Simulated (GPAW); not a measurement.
# HfTe2 (P-3m1) in GPAW: further runs, part 2 of 2

GPAW 26.7.0. Earlier steps stand in the parts before.

## Step 5: Single point, PBE

Input file run.py:

```python
from ase.dft.bandgap import bandgap
from ase.io import read, write
from ase.units import GPa
from gpaw import GPAW, PW

atoms = read('HfTe2.xyz')

calc = GPAW(mode=PW(600),
            xc='PBE',
            kpts={'size': (8, 8, 4), 'gamma': True},
            occupations={'name': 'methfessel-paxton', 'order': 0, 'width': 0.016},
            nbands=24,
            convergence={'density': 1e-05, 'energy': 1e-05},
            maxiter=150,
            txt='gpaw.txt')
atoms.calc = calc
energy = atoms.get_potential_energy()
forces = atoms.get_forces()
stress = atoms.get_stress()
calc.write('gs.gpw')
write('result.traj', atoms)
print(f'Energy: {energy:.6f} eV')
print('Forces (eV/A):')
print(forces.round(4))
print('Stress (GPa):', (stress / GPa).round(3))
print('Fermi level:', round(calc.get_fermi_level(), 4), 'eV')
print(f'Gap: {bandgap(calc)[0]:.4f} eV, direct: {bandgap(calc, direct=True)[0]:.4f} eV')
```

Input file HfTe2.xyz:

```xyz
3
Lattice="3.9924001523 0.0000000000 0.0000000000 -1.9962000762 3.4575199540 0.0000000000 0.0000000000 0.0000000000 7.0323627100" Properties=species:S:1:pos:R:3 pbc="T T T"
Hf     0.0000000000      0.0000000000      0.0000000000
Te     1.9962000763      1.1525066512      5.2932548408
Te    -0.0000000002      2.3050133028      1.7391078692
```

Potentials or basis: GPAW PAW data sets (gpaw-data 1.2.1), pw.

On the command line:

```sh
OMP_NUM_THREADS=1 python run.py
```

gpaw.txt:

```text
__  _  _
 | _ |_)|_||  |
 |__||  | ||/\| - 26.7.0

Input parameters:
  mode=PW(ecut=600.0),
  convergence={'density': 1e-05, 'energy': 1e-05},
  kpts=MonkhorstPack(size=(8, 8, 4), gamma=True),
  maxiter=150,
  nbands=24,
  occupations=Occupations(name='methfessel-paxton', order=0, width=0.016),
  xc=XC(name='PBE')

Diagonalizing LCAO Hamiltonian
Converting LCAO to pw mode

             Te

         Te

       Hf

Atoms  # Å, Bohr magnetons
|   | symbol |         x |        y |        z |    initial magnetic moments |
|---|--------|-----------|----------|----------|-----------------------------|
| 0 |     Hf |  0.000000 | 0.000000 | 0.000000 | ( 0.0000,  0.0000,  0.0000) |
| 1 |     Te |  1.996200 | 1.152507 | 5.293255 | ( 0.0000,  0.0000,  0.0000) |
| 2 |     Te | -0.000000 | 2.305013 | 1.739108 | ( 0.0000,  0.0000,  0.0000) |

Unit cell  # Å
| periodic |         x |        y |        z |  lengths |     angles |
|----------|-----------|----------|----------|----------|------------|
|      yes |  3.992400 | 0.000000 | 0.000000 | 3.992400 |  90.000000 |
|      yes | -1.996200 | 3.457520 | 0.000000 | 3.992400 |  90.000000 |
|      yes |  0.000000 | 0.000000 | 7.032363 | 7.032363 | 120.000000 |

Number of symmetries: 12
Symmetry operations  # r_c * U_cc + t_c -> r_c
|    | kind |            matrix            |
|----|------|------------------------------|
|  0 |  σ   |  1, 1, 0,  0,-1, 0,  0, 0, 1 |
|  1 |  S6  |  1, 1, 0, -1, 0, 0,  0, 0,-1 |
|  2 |  E   |  1, 0, 0,  0, 1, 0,  0, 0, 1 |
|  3 |  C2  |  1, 0, 0, -1,-1, 0,  0, 0,-1 |
|  4 |  C2  |  0, 1, 0,  1, 0, 0,  0, 0,-1 |
|  5 |  C3  |  0, 1, 0, -1,-1, 0,  0, 0, 1 |
|  6 |  S6  |  0,-1, 0,  1, 1, 0,  0, 0,-1 |
|  7 |  σ   |  0,-1, 0, -1, 0, 0,  0, 0, 1 |
|  8 |  σ   | -1, 0, 0,  1, 1, 0,  0, 0, 1 |
|  9 |  i   | -1, 0, 0,  0,-1, 0,  0, 0,-1 |
| 10 |  C3  | -1,-1, 0,  1, 0, 0,  0, 0, 1 |
| 11 |  C2  | -1,-1, 0,  0, 1, 0,  0, 0,-1 |

BZ-sampling:
  Number of BZ points: 256
  Number of IBZ points: 35

  Monkhorst-Pack size: [8, 8, 4]
  Monkhorst-Pack shift: [0.0625, 0.0625, 0.125]

K-points  # in reciprocal-cell coordinates
|     |                                coordinates |     weight |
|-----|--------------------------------------------|------------|
|   0 | (  0.00000000,   0.00000000,   0.00000000) | 0.00390625 |
|   1 | (  0.00000000,   0.00000000,   0.25000000) | 0.00781250 |
|   2 | (  0.00000000,   0.00000000,   0.50000000) | 0.00390625 |
|   3 | (  0.12500000,   0.00000000,  -0.25000000) | 0.02343750 |
|   4 | (  0.12500000,   0.00000000,   0.00000000) | 0.02343750 |
|   5 | (  0.12500000,   0.00000000,   0.25000000) | 0.02343750 |
|   6 | (  0.12500000,   0.00000000,   0.50000000) | 0.02343750 |
|   7 | (  0.25000000,  -0.12500000,   0.00000000) | 0.02343750 |
|   8 | (  0.25000000,  -0.12500000,   0.25000000) | 0.04687500 |
|   9 | (  0.25000000,  -0.12500000,   0.50000000) | 0.02343750 |
| ... |                                            |            |
|  34 | (  0.50000000,   0.50000000,   0.50000000) | 0.01171875 |

Plane wave coefficients: 3258
Cutoff: 600.0 eV

Spin-components: 1 (collinear spins)
Bands:           24
Projectors:      16
Spin-degeneracy: 2
Datatype:        complex128

Parallelization:
  kpt:    1
  domain: 1
  band:   1

Density:
  Valence electrons: 24.0
  Components: 1
  Grid points: [24 24 40]
  Charge: 0.0  # |e|

Potential:
  Grid points: [24 24 40]

species:
  Hf:
    name:    Hafnium
    Z:       72.0
    valence: 12
    core:    60
    charge:  0.0  # [|e|]
    compensation charges:
      type: gauss
      rc: 0.41  # [Å]
      lmax: 2
    cutoffs:
      filter: 2.36  # [Å]
      core: 4.02  # [Å]
    projectors
    | kind |    occ | energy [eV] | rcut [Å] |
    |------|--------|-------------|----------|
    |   5s |  2.000 |     -66.831 |    1.397 |
    |   6s |  2.000 |      -5.097 |    1.397 |
    |   5p |  6.000 |     -35.599 |    1.307 |
    |   6p |  0.000 |      -1.401 |    1.307 |
    |   5d |  2.000 |      -2.699 |    1.334 |
    |    d |        |      24.513 |    1.334 |

    Using partial waves for Hf as LCAO basis

  Te:
    name:    Tellurium
    Z:       52.0
    valence: 6
    core:    46
    charge:  0.0  # [|e|]
    compensation charges:
      type: gauss
      rc: 0.36  # [Å]
      lmax: 2
    cutoffs:
      filter: 2.09  # [Å]
      core: 3.17  # [Å]
    projectors
    | kind |    occ | energy [eV] | rcut [Å] |
    |------|--------|-------------|----------|
    |   5s |  2.000 |     -15.089 |    1.180 |
    |   5p |  4.000 |      -5.955 |    1.196 |
    |    s |        |      12.123 |    1.180 |
    |    p |        |      21.256 |    1.196 |
    |    d |        |       0.000 |    1.238 |

    Using partial waves for Te as LCAO basis

Reference energy: -779467.482143  # eV

eigensolver:
  PPCG
  Converge bands: occupied
  niter=2

density mixing:
  MSR1-Mixer
  Pratt-step length: 0.05
  Maximum mixing coefficient: 0.75
  Old densities: 10
  SVD Regularization: 0.005
  Good broyden scale: 1.0
  Trust region scale: 1.0
  Backstep threshold: 4.0
  History deletion threshold: 6.0
  Fourier metric: weight=20.0, sigma=0.015

occupation numbers:
  Methfessel-Paxton:
    width: 0.0160  # eV
    order: 0

poisson solver:
  ecut: 4800.0  # eV

xc functional:
[... 9 lines left out ...]
|iter     | |      energy | eigst |  dens |
|---------|-|-------------|-------|-------|
|iter:   1| |  -16.655961 | -0.25 |       |
|iter:   2| |  -16.589535 | -2.24 | -1.14 |
|iter:   3| |  -16.419556 | -1.93 | -1.18 |
|iter:   4| |  -16.417718 | -2.74 | -1.58 |
|iter:   5| |  -16.419266 | -3.73 | -1.93 |
|iter:   6| |  -16.417338 | -3.95 | -2.17 |
|iter:   7| |  -16.417349 | -5.42 | -3.11 |
|iter:   8| |  -16.417350c| -6.65 | -3.77 |
|iter:   9| |  -16.417350c| -7.90c| -4.35 |
|iter:  10| |  -16.417350c| -8.64c| -5.25c|

Converged in 10 steps
Energy contributions relative to reference atoms: (reference = -779467.482143)

Energy contributions:
  Kinetic:          24.411482
  Coulomb:         -25.694574
  Zero:             -0.120120
  External:          0.000000
  Xc:              -15.013892
  Entropy:          -0.000492
  Spinorbit:         0.000000
  ----------------------------
  Free energy:     -16.417596
  Extrapolated:    -16.417350

dipole moment: (-7.248308, -12.554437, -25.534880)  # |e|*Ang

Fermi level: 5.820
Eigenvalues  # (at kpt = [0.000, 0.000, 0.000])
| band index |      eig [eV] | occ [0-2] |
|------------|---------------|-----------|
|          0 |       -57.104 |     2.000 |
|        ... |               |           |
|          2 |       -25.885 |     2.000 |
|          3 |       -25.884 |     2.000 |
|          4 |        -6.274 |     2.000 |
|          5 |        -5.000 |     2.000 |
|          6 |         0.843 |     2.000 |
|          7 |         3.569 |     2.000 |
[... 8 lines left out ...]
|         16 |         9.759 |     0.000 |
|         17 |         9.937 |     0.000 |
|        ... |               |           |
|         23 |        16.562 |     0.000 |

No gap
No difference between direct/indirect transitions

Forces  # eV/Ang
|        x |        y |        z |
|----------|----------|----------|
|  0.00000 | -0.00000 |  0.00000 |  # Hf   0
|  0.00000 |  0.00000 | -0.20355 |  # Te   1
| -0.00000 |  0.00000 |  0.20355 |  # Te   2

Stress tensor  # eV/Ang^3
|         x |         y |         z |
|-----------|-----------|-----------|
| -0.000608 | -0.000000 |  0.000000 |
| -0.000000 | -0.000608 |  0.000000 |
|  0.000000 |  0.000000 | -0.008314 |

# Writing to gs.gpw (mode='')
```

Hardware: 1 thread of Arm Neoverse V2, shared host.

What came out:

```yaml
Free_energy: -16.4176 eV
Pressure: 0.5 GPa
Largest_force: 0.204 eV/Å
Band_gap_on_the_k_mesh: none (metal or under the smearing width)
```

Forces in eV/Å, atoms in the order of the input:
```
Hf   0.000  0.000  0.000
Te   0.000  0.000 -0.204
Te   0.000  0.000  0.204
```

Levels at points of the mesh, in eV from the Fermi level:
| k point | band 10 | band 11 | band 12 | band 13 | band 14 | band 15 |
| --- | --- | --- | --- | --- | --- | --- |
| (0.00, 0.00, 0.00) | -0.28 | 0.24 | 0.24 | 0.81 | 0.82 | 0.82 |
| (0.00, 0.00, 0.50) | -2.22 | 0.11 | 0.11 | 0.81 | 0.81 | 1.29 |
| (0.50, 0.50, 0.00) | -2.38 | -2.26 | -1.34 | 0.07 | 2.27 | 2.29 |
| (0.50, 0.50, 0.50) | -2.39 | -1.40 | -1.11 | -0.12 | 2.27 | 2.30 |

Caveat: this functional lacks dispersion, which binds the layers, so the pressure and a relaxed spacing across them are unreliable. The run has no spin-orbit coupling, so splittings on Hf, Te are missing.

## Step 6: Single point, PBE

Changes to run.py since step 5:

```diff
@@ -2,4 +2,5 @@
 from ase.io import read, write
-from ase.units import GPa
+from ase.units import Bohr, GPa
 from gpaw import GPAW, PW
+from gpaw.elf import elf_from_dft_calculation
 
@@ -10,3 +11,3 @@
             kpts={'size': (8, 8, 4), 'gamma': True},
-            occupations={'name': 'methfessel-paxton', 'order': 0, 'width': 0.016},
+            occupations={'name': 'methfessel-paxton', 'order': 0, 'width': 0.017},
             nbands=24,
@@ -27 +28,6 @@
 print(f'Gap: {bandgap(calc)[0]:.4f} eV, direct: {bandgap(calc, direct=True)[0]:.4f} eV')
+
+# fields on the real-space grid
+write('density.cube', atoms, data=calc.get_pseudo_density() * Bohr**3)
+write('potential.cube', atoms, data=calc.get_electrostatic_potential())
+write('elf.cube', atoms, data=elf_from_dft_calculation(calc).data)
```

HfTe2.xyz is that of step 5.

Potentials or basis: GPAW PAW data sets (gpaw-data 1.2.1), pw.

On the command line:

```sh
OMP_NUM_THREADS=1 python run.py
```

Hardware: 1 thread of Arm Neoverse V2, shared host.

It converged, with:

```yaml
Free_energy: -16.4176 eV
Pressure: 0.5 GPa
Largest_force: 0.204 eV/Å
Band_gap_on_the_k_mesh: none (metal or under the smearing width)
```

Forces on the atoms (eV/Å):
```
Hf   0.000  0.000  0.000
Te   0.000  0.000 -0.204
Te   0.000  0.000  0.204
```

Stress tensor (GPa, compression positive):
```
0.10 0.00 0.00
0.00 0.10 0.00
0.00 0.00 1.33
```

Levels at points of the mesh, in eV from the Fermi level:
```
           k point  band 9  band 10  band 11  band 12  band 13  band 14  band 15  band 16
(0.00, 0.00, 0.00)   -2.25    -0.28     0.24     0.24     0.81     0.83     0.83     3.94
(0.00, 0.00, 0.50)   -2.22    -2.22     0.11     0.11     0.81     0.81     1.29     4.26
(0.50, 0.50, 0.00)   -2.65    -2.38    -2.26    -1.34     0.07     2.27     2.29     3.37
(0.50, 0.50, 0.50)   -2.62    -2.39    -1.40    -1.11    -0.12     2.27     2.30     3.75
```

Caveat: this functional lacks dispersion, which binds the layers, so the pressure and a relaxed spacing across them are unreliable.

## Step 7: The runs side by side

| smearing | gap on the mesh (eV) | pressure (GPa) | largest force (eV/Å) |
| --- | --- | --- | --- |
| gaussian 0.013 eV | none | 0.5 | 0.20 |
| gaussian 0.014 eV | none | 0.5 | 0.20 |
| gaussian 0.015 eV | none | 0.5 | 0.20 |
| gaussian 0.016 eV | none | 0.5 | 0.20 |
| gaussian 0.017 eV | none | 0.5 | 0.20 |

Alike in all rows: task single point; level PBE; potentials or basis GPAW PAW data sets (gpaw-data 1.2.1), pw; no spin polarisation; cell as given; k mesh 8 × 8 × 4; cutoff (eV) 600.

Every run on the cell as given and a fine mesh finds a metal.

Caveats: this functional lacks dispersion, which binds the layers, so the pressure and a relaxed spacing across them are unreliable.

Total energies depend on the potentials used, so only differences within one code and one set of settings carry meaning.
